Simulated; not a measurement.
Molecular dynamics on a 2×2×2 supercell (24 atoms) of ZrO2 (Fm-3m), relaxed with r2SCAN. Forces come from r2SCAN: a Langevin thermostat at fixed volume, 1700 K, steps of 1.5 fs. Classical nuclei, no spin polarisation; a few dozen steps show the first response, not equilibrium.

```yaml
crystal:
  lattice:
    - [0.0, 5.0894272375, 5.0894272375]
    - [5.0894272375, 0.0, 5.0894272375]
    - [5.0894272375, 5.0894272375, 0.0]
  atoms:
    - { symbol: Zr, position: [0.0, 0.0, 0.0] }
    - { symbol: O, position: [0.125, 0.125, 0.125] }
    - { symbol: O, position: [0.375, 0.375, 0.375] }
    - { symbol: Zr, position: [0.0, 0.0, 0.5] }
    - { symbol: O, position: [0.125, 0.125, 0.625] }
    - { symbol: O, position: [0.375, 0.375, 0.875] }
    - { symbol: Zr, position: [0.0, 0.5, 0.0] }
    - { symbol: O, position: [0.125, 0.625, 0.125] }
    - { symbol: O, position: [0.375, 0.875, 0.375] }
    - { symbol: Zr, position: [0.0, 0.5, 0.5] }
    - { symbol: O, position: [0.125, 0.625, 0.625] }
    - { symbol: O, position: [0.375, 0.875, 0.875] }
    - { symbol: Zr, position: [0.5, 0.0, 0.0] }
    - { symbol: O, position: [0.625, 0.125, 0.125] }
    - { symbol: O, position: [0.875, 0.375, 0.375] }
    - { symbol: Zr, position: [0.5, 0.0, 0.5] }
    - { symbol: O, position: [0.625, 0.125, 0.625] }
    - { symbol: O, position: [0.875, 0.375, 0.875] }
    - { symbol: Zr, position: [0.5, 0.5, 0.0] }
    - { symbol: O, position: [0.625, 0.625, 0.125] }
    - { symbol: O, position: [0.875, 0.875, 0.375] }
    - { symbol: Zr, position: [0.5, 0.5, 0.5] }
    - { symbol: O, position: [0.625, 0.625, 0.625] }
    - { symbol: O, position: [0.875, 0.875, 0.875] }
kpoints:
  mp_grid: { grid: [2, 2, 2] }
hamiltonian:
  xc: r2scan
scf:
  occupations: { method: fermi_dirac, width: 0.146 }
md:
  ensemble: nvt_langevin
  temperature: 1700
  timestep: 1.5
  n_steps: 40
  initial_velocities: maxwell_boltzmann
  seed: 2758
```

Command: `dft run input.yaml --threads 4 --pin off --max-ram 3686MiB --backend cpu --events-out ev --progress --plain --runs-dir out`. It ended after 7.6 min on 4 threads of Arm Neoverse N1 (shared host); peak host memory 1.9 GiB.

```csv
step,t (fs),T (K),free energy F from step 0 (meV/atom),kinetic energy (meV/atom),largest force (eV/Å)
0,0,1629,0.0,210.6,0.00
1,1.5,1551,2.3,200.4,0.50
2,3,1459,8.8,188.6,0.97
3,4.5,1378,18.6,178.1,1.40
4,6,1377,31.2,177.9,1.81
5,7.5,1248,45.8,161.3,2.17
6,9,1065,60.9,137.7,2.48
7,10.5,998,75.6,129.1,2.72
8,12,996,89.6,128.7,2.96
9,13.5,967,102.7,125.0,3.28
10,15,890,112.9,115.1,3.58
11,16.5,829,118.7,107.2,3.61
12,18,816,121.1,105.4,3.34
13,19.5,867,121.7,112.1,3.10
14,21,953,121.1,123.2,3.01
15,22.5,978,120.2,126.4,3.05
16,24,964,119.5,124.6,3.12
17,25.5,986,119.3,127.5,3.21
18,27,1022,119.9,132.1,3.31
19,28.5,969,121.4,125.3,3.35
20,30,956,123.9,123.6,3.30
21,31.5,895,126.6,115.6,3.22
22,33,855,127.7,110.6,3.63
23,34.5,847,127.2,109.4,3.92
24,36,916,125.9,118.4,4.08
```

The temperature starts at 1629 K, is lowest at step 12 (816 K, 18 fs) and ends at 916 K. The thermostat hasn't had time to restore it. The atoms start on their lattice sites with kinetic energy alone, so much of it first passes into potential energy. By the last step the atoms have moved 0.24 Å in the root mean square, the drift of the whole cell taken out, 0.49 Å at most. The job's limit cut the run after 24 of 40 steps.

Positions (Å) and forces (eV/Å) at step 24:
```
Zr  -0.024  -0.074   0.055     0.022   2.312  -0.244
O    1.383   1.274   1.079     0.485   1.176   0.141
O    4.025   3.963   3.911    -1.325  -0.164  -1.972
Zr   2.569   2.732   0.015    -1.923  -0.557  -1.577
O    3.702   3.668   1.336     0.064   0.768   0.327
O    6.340   6.404   3.644    -0.141  -1.494   0.547
Zr   2.640  -0.057   2.477    -1.006   0.460   1.349
O    3.768   1.588   3.909     0.524  -1.450  -0.115
O    6.130   3.861   6.328     0.854  -0.634   1.253
Zr   5.017   2.596   2.524     1.023  -1.172   1.446
O    6.600   4.051   3.894    -0.715  -1.754   0.396
O    8.934   6.163   6.467     1.012  -1.045   0.460
Zr   0.167   2.360   2.454    -1.187   1.467  -0.502
O    1.376   3.768   3.813     0.450   0.510   0.619
O    3.955   6.199   6.577     0.520  -0.090  -0.731
Zr   2.545   5.091   2.773    -0.171   1.106  -1.219
O    3.732   6.474   4.050     0.387  -0.104  -0.886
O    6.246   9.087   6.395     0.240  -1.533   0.863
Zr   2.516   2.499   5.242    -0.368  -0.644  -2.953
O    3.635   3.399   6.491     0.711   3.725   1.517
O    6.400   6.519   8.636    -0.575  -0.853   1.057
Zr   5.026   5.109   5.094     2.679   1.403   0.526
O    6.418   6.405   6.164    -0.973  -0.314   1.220
O    9.047   9.123   8.999    -0.589  -1.118  -1.521
```
